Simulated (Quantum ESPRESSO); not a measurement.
**MgTi under changes of volume**

One of the cells (19.076 Å³/atom); the others are scaled copies at fixed shape and fractional positions:

```
CELL_PARAMETERS angstrom
2.89434 0.00000 0.00000
-1.44717 2.50657 0.00000
0.00000 0.00000 5.25892
ATOMIC_POSITIONS crystal
Ti 0.66667 0.33333 0.50000
Mg 0.00000 0.00000 0.00000
```

The cell comes from a database or a generator and needn't be the stable form of this composition.

| Quantity | Value |
| --- | --- |
| Program | Quantum ESPRESSO 7.5 |
| Functional | PBE |
| Potentials or basis | SSSP 1.3 efficiency PBE |
| Cutoff | 748 eV |
| Density cutoff | 5987 eV |
| k mesh | 11 × 11 × 5 |
| Occupations | fermi-dirac, width 0.05 eV |
| Spin | no spin polarisation |

| volume (Å³/atom) | energy over the lowest point (meV/atom) | pressure (GPa) |
| --- | --- | --- |
| 17.932 | ? | ? |
| 18.313 | 8.29 | 3.4 |
| 18.695 | 2.34 | 1.8 |
| 19.076 | 0.00 | 0.4 |
| 19.458 | 0.95 | -1.0 |
| 19.839 | 4.88 | -2.2 |
| 20.221 | 11.53 | -3.2 |

What does the run at 17.932 Å³/atom give?

Energy over the lowest point 18.21 meV/atom; pressure 5.1 GPa.

Worked out: A Birch-Murnaghan fit of order 3 (a polynomial in V^(-2/3)) to the other rows has its minimum at 19.15 Å³/atom with B0 = V·E''(V) = 68 GPa and B' = 3.8 at fixed shape and positions, which overstates the stiffness. It gives 18.20 meV/atom at 17.932 Å³/atom, against the run's 18.21, and -dE/dV = 5.1 GPa, against 5.1.

Energies are extrapolated to zero smearing.

Cost: 7 timed runs behind this (PBE single point; inputs of 2 atoms) took 15 to 21 s of wall time each (median 16 s), on one thread of Arm Neoverse V2. Launch command: `OMP_NUM_THREADS=1 pw.x -in pw.in > pw.out`. The hosts were shared with other jobs.
